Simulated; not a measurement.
**Debugging a calculation of Zr₂N**

Someone meant to compute Zr₂N with PBEsol, plane waves and PAW and wrote this input.

```yaml
crystal:
  lattice:
    - [5.41300273, 0.0, 0.0]
    - [0.0, 5.41300273, 0.0]
    - [0.0, 0.0, 3.30778919]
  atoms:
    - { symbol: Zr, position: [0.29612546, 0.29612546, 0.0] }
    - { symbol: Zr, position: [0.70387454, 0.70387454, 0.0] }
    - { symbol: Zr, position: [0.79612546, 0.20387454, 0.5] }
    - { symbol: Zr, position: [0.20387454, 0.79612546, 0.5] }
    - { symbol: "N", position: [0.0, 0.0, 0.0] }
    - { symbol: "N", position: [0.5, 0.5, 0.5] }
basis:
  ecutwfc: 420
kpoints:
  mp_grid: { grid: [8, 8, 10] }
hamiltonian:
  xc: pbesol
scf:
  occupations: { method: gaussian, width: 0.1 }
  n_extra_bands: 0
output:
  forces: true
  stress: true
  eigenvalues: true
```

Command:

```bash
dft run input.yaml --threads 1 --pin off --max-ram 2560MiB --backend cpu --events-out ev --progress --plain --runs-dir out
```

The program printed:

```text
Error: inconsistent input (scf.n_extra_bands, scf.occupations.method): n_bands = 29 leaves no empty band above the 29 bands per channel that the deck's 58 electrons occupy, and the occupations search for the Fermi level (a smearing at a finite width, or tetrahedra): a level found among occupied bands alone can fill a metal as an insulator …
```

Problem. Why did this happen?

Solution. The fault is no empty bands beside a smearing. A smearing spreads electrons over states above the Fermi level, and these must be among the bands solved. The cure is more bands.

Fix:

```diff
 scf:
-  n_extra_bands: 0
```

The mended run converges, with a pressure of -4.87 GPa, a largest force of 0.064 eV/Å.

Time of the mended run: 10 s on 1 thread of Intel(R) Xeon(R) 6975P-C (Granite Rapids) (shared host), peak memory 0.53 GiB.